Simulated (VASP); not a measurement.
# AgBr (Fm-3m) in VASP: further runs, part 2 of 2

VASP 6.6.1.

### Step 3. Relaxation of cell and atoms, PBE+D3(BJ)

This run uses another cell than the first one, of 23.64 Å³/atom, 1.005 times its volume.

The input, INCAR:

```
SYSTEM = AgBr
PREC     = Accurate       ! precision mode
ENCUT    = 600            ! plane-wave cutoff, eV
EDIFF    = 1E-6           ! SCF threshold, eV
ISMEAR   = 0              ! smearing method
SIGMA    = 0.02           ! smearing width, eV
LREAL    = .False.        ! projectors in reciprocal space
LASPH    = .True.         ! aspherical terms in the spheres
NELM     = 80             ! most SCF steps
ALGO     = Normal         ! electronic algorithm
ISIF     = 3              ! what is computed and relaxed
LWAVE    = .False.        ! write WAVECAR
LCHARG   = .False.        ! write CHGCAR
GGA      = PE             ! functional
IVDW     = 12             ! dispersion correction
IBRION   = 2              ! ionic algorithm
NSW      = 100            ! ionic steps
EDIFFG   = -0.005         ! ionic threshold
```

The input, KPOINTS:

```
Automatic mesh
0
Gamma
  8 8 8
  0 0 0
```

The input, POSCAR:

```
AgBr
1.0
    0.0000000000      2.8701500000      2.8701500000
    2.8701500000      0.0000000000      2.8701500000
    2.8701500000      2.8701500000      0.0000000000
Ag Br
1 1
Direct
    0.0000000000      0.0000000000      0.0000000000
    0.5000000000      0.5000000000      0.5000000000
```

Potentials or basis: VASP PAW PBE potentials, release 64 (Ag, Br).

On the command line:

```sh
$ cat potpaw_PBE.64/Ag/POTCAR potpaw_PBE.64/Br/POTCAR > POTCAR
$ mpirun -np 1 vasp_std > vasp.out
```

OUTCAR:

```text
SYSTEM = AgBr
   PREC = Accurate
   ENCUT = 600
   EDIFF = 1E-6
   ISMEAR = 0
   LREAL = .False.
   LASPH = .True.
   NELM = 80
   ISIF = 3
   GGA = PE
   IVDW = 12
   IBRION = 2
   NSW = 100
   EDIFFG = -0.005
 IVDW          = 12

 ion  position               nearest neighbor table
   1  0.000  0.000  0.000-   2 2.87   2 2.87   2 2.87   2 2.87   2 2.87   2 2.87
   2  0.500  0.500  0.500-   1 2.87   1 2.87   1 2.87   1 2.87   1 2.87   1 2.87

  LATTYP: Found a face centered cubic cell.
 ALAT       =     5.7403000000

  Lattice vectors:

 A1 = (   0.0000000000,   2.8701500000,   2.8701500000)
 A2 = (   2.8701500000,   0.0000000000,   2.8701500000)
 A3 = (   2.8701500000,   2.8701500000,   0.0000000000)

Analysis of symmetry for initial positions (statically):
=====================================================================
 Subroutine PRICEL returns:
 Original cell was already a primitive cell.

 Routine SETGRP: Setting up the symmetry group for a
 face centered cubic supercell.

 Subroutine GETGRP returns: Found 48 space group operations
 (whereof 48 operations were pure point group operations)
 out of a pool of 48 trial point group operations.

The static configuration has the point symmetry O_h .

Analysis of symmetry for dynamics (positions and initial velocities):
=====================================================================
 Subroutine PRICEL returns:
 Original cell was already a primitive cell.

 Routine SETGRP: Setting up the symmetry group for a
 face centered cubic supercell.

 Subroutine GETGRP returns: Found 48 space group operations
 (whereof 48 operations were pure point group operations)
 out of a pool of 48 trial point group operations.

The dynamic configuration has the point symmetry O_h .

 Subroutine INISYM returns: Found 48 space group operations
 (whereof 48 operations are pure point group operations),
 and found     1 'primitive' translations

----------------------------------------------------------------------------------------

                                     Primitive cell

  volume of cell :      47.2872

  direct lattice vectors                    reciprocal lattice vectors
     0.000000000  2.870150000  2.870150000    -0.174206923  0.174206923  0.174206923
     2.870150000  0.000000000  2.870150000     0.174206923 -0.174206923  0.174206923
     2.870150000  2.870150000  0.000000000     0.174206923  0.174206923 -0.174206923

  length of vectors
     4.059005056  4.059005056  4.059005056     0.301735242  0.301735242  0.301735242

  position of ions in fractional coordinates (direct lattice)
     0.000000000  0.000000000  0.000000000
     0.500000000  0.500000000  0.500000000

  ion indices of the primitive-cell ions
   primitive index   ion index
                 1           1
                 2           2

[... 112 lines left out ...]
 number of electron      17.9999999 magnetization

 Free energy of the ion-electron system (eV)
  ---------------------------------------------------
  ext. energy  EPLUGINS =         0.00000000
  ---------------------------------------------------
  free energy    TOTEN  =        -4.98294364 eV

  energy without entropy =       -4.98294364  energy(sigma->0) =       -4.98294364

------------------------ aborting loop because EDIFF is reached ----------------------------------------

 Edisp (eV)   -0.73108

 E8    (eV) :    -0.3083

  FORCE on cell =-STRESS in cart. coord.  units (eV):
  Direction    XX          YY          ZZ          XY          YZ          ZX
  --------------------------------------------------------------------------------------
  -------------------------------------------------------------------------------------
  Total      -0.08529    -0.08529    -0.08529     0.00000     0.00000     0.00000
  in kB      -2.88986    -2.88986    -2.88986     0.00000     0.00000     0.00000
  external pressure =       -2.89 kB  Pullay stress =        0.00 kB

 VOLUME and BASIS-vectors are now :
 -----------------------------------------------------------------------------
  energy-cutoff  :      600.00
  volume of cell :       47.29
      direct lattice vectors                 reciprocal lattice vectors
     0.000000000  2.870150000  2.870150000    -0.174206923  0.174206923  0.174206923
     2.870150000  0.000000000  2.870150000     0.174206923 -0.174206923  0.174206923
     2.870150000  2.870150000  0.000000000     0.174206923  0.174206923 -0.174206923

 POSITION                                       TOTAL-FORCE (eV/Angst)
 -----------------------------------------------------------------------------------
      0.00000      0.00000      0.00000         0.000000      0.000000     -0.000000
      2.87015      2.87015      2.87015         0.000000      0.000000      0.000000
 -----------------------------------------------------------------------------------
    total drift:                                0.000000     -0.000000     -0.000000

  FREE ENERGIE OF THE ION-ELECTRON SYSTEM (eV)
  ---------------------------------------------------
  free  energy   TOTEN  =        -5.7140217140 eV

  energy  without entropy=       -5.7140217140  energy(sigma->0) =       -5.71402171

--------------------------------------- Ionic step        2  -------------------------------------------

 number of electron      17.9999999 magnetization

 Free energy of the ion-electron system (eV)
  ---------------------------------------------------
  ext. energy  EPLUGINS =         0.00000000
  ---------------------------------------------------
  free energy    TOTEN  =        -4.97854582 eV

  energy without entropy =       -4.97854582  energy(sigma->0) =       -4.97854582

 E-fermi :   3.8112     XC(G=0):  -9.8922

 val. band max:        3.6977525249   @ k =   0.5000   0.0000   0.0000
 cond. band min:       4.3681804128   @ k =   0.0000   0.0000   0.0000
 fundamental gap:      0.6704278879
 Fermi energy:         3.8111926784

 k-point     1 :       0.0000    0.0000    0.0000
  band No.  band energies     occupation
      1     -11.4255      2.00000
      2       0.8732      2.00000
      3       0.8732      2.00000
      4       0.8732      2.00000
      5       0.8734      2.00000
      6       0.8734      2.00000
      7       1.7403      2.00000
      8       1.7403      2.00000
      9       1.7403      2.00000
     10       4.3682      0.00000
     11      13.6082      0.00000
     12      13.6082      0.00000
     13      13.6082      0.00000
[... 354 lines left out ...]
  band No.  band energies     occupation
      1     -10.9374      2.00000
      2      -1.1940      2.00000
      3      -0.4307      2.00000
      4      -0.3986      2.00000
      5       1.1356      2.00000
      6       1.1920      2.00000
      7       1.4779      2.00000
      8       2.4858      2.00000
      9       3.0770      2.00000
     10       8.2019      0.00000
     11       8.9335      0.00000
     12      11.5253      0.00000
     13      11.6265      0.00000

 [... further k-points ...]

------------------------ aborting loop because EDIFF is reached ----------------------------------------

 Edisp (eV)   -0.73576

 E8    (eV) :    -0.3103

  FORCE on cell =-STRESS in cart. coord.  units (eV):
  Direction    XX          YY          ZZ          XY          YZ          ZX
  --------------------------------------------------------------------------------------
  -------------------------------------------------------------------------------------
  Total      -0.00327    -0.00327    -0.00327     0.00000    -0.00000     0.00000
  in kB      -0.11155    -0.11155    -0.11155     0.00000    -0.00000     0.00000
  external pressure =       -0.11 kB  Pullay stress =        0.00 kB

 VOLUME and BASIS-vectors are now :
 -----------------------------------------------------------------------------
  energy-cutoff  :      600.00
  volume of cell :       47.00
      direct lattice vectors                 reciprocal lattice vectors
     0.000000000  2.864245047  2.864245047    -0.174566070  0.174566070  0.174566070
     2.864245047  0.000000000  2.864245047     0.174566070 -0.174566070  0.174566070
     2.864245047  2.864245047  0.000000000     0.174566070  0.174566070 -0.174566070

 POSITION                                       TOTAL-FORCE (eV/Angst)
 -----------------------------------------------------------------------------------
      2.86425      2.86425      5.72849        -0.000000      0.000000     -0.000000
      2.86425      2.86425      2.86425         0.000000     -0.000000      0.000000
 -----------------------------------------------------------------------------------
    total drift:                               -0.000000     -0.000000     -0.000000

  FREE ENERGIE OF THE ION-ELECTRON SYSTEM (eV)
  ---------------------------------------------------
  free  energy   TOTEN  =        -5.7143044613 eV

  energy  without entropy=       -5.7143044613  energy(sigma->0) =       -5.71430446

 reached required accuracy - stopping structural energy minimisation
```

Wall time 13 s (1 thread of Intel Xeon 6975P-C (Granite Rapids), shared host); peak memory 0.2 GiB.

Results:

- Free energy: -5.7143 eV
- Relaxed volume: 23.50 Å³/atom
- Relaxed cell: a = 4.051 Å, b = 4.051 Å, c = 4.051 Å, α = 60.00°, β = 60.00°, γ = 60.00°
- Space group after relaxing (to 0.05 Å): Fm-3m (No. 225)
- Energy gained by relaxing: 0.1 meV/atom
- Ionic steps: 2
- Pressure after relaxing: 0.0 GPa
- Band gap on the k mesh: 0.67 eV, indirect (least direct gap 2.63 eV)
- Dispersion energy per atom: -0.368 eV

The path:
```tsv
step	energy change (eV)	largest force (eV/Å)	pressure (GPa)	volume (Å³)
1	0.0000	0.0000	-0.29	47.29
2	-0.0003	0.0000	-0.01	47.00
```

Final structure:
```cif
data_structure
_symmetry_space_group_name_H-M 'P 1'
_symmetry_Int_Tables_number 1
_cell_length_a 4.0507
_cell_length_b 4.0507
_cell_length_c 4.0507
_cell_angle_alpha 60.000
_cell_angle_beta 60.000
_cell_angle_gamma 60.000
_cell_volume 47.00
loop_
_atom_site_label
_atom_site_type_symbol
_atom_site_fract_x
_atom_site_fract_y
_atom_site_fract_z
_atom_site_occupancy
Ag1 Ag 0.00000 0.00000 0.00000 1
Br1 Br 0.50000 0.50000 0.50000 1
```

Levels at points of the mesh, in eV from the valence-band top:
| k point | band 5 | band 6 | band 7 | band 8 | band 9 | band 10 | band 11 | band 12 | band 13 |
| --- | --- | --- | --- | --- | --- | --- | --- | --- | --- |
| (0.00, 0.00, 0.00) | -2.82 | -2.82 | -1.96 | -1.96 | -1.96 | 0.67 | 9.91 | 9.91 | 9.91 |
| (0.50, 0.00, 0.00) | -2.51 | -2.51 | -2.17 | 0.00 | 0.00 | 3.72 | 6.63 | 6.75 | 6.75 |
| (0.50, 0.50, 0.00) | -2.87 | -2.66 | -2.41 | -2.41 | -2.30 | 1.59 | 7.04 | 9.09 | 11.08 |

A k mesh can miss the band edges.
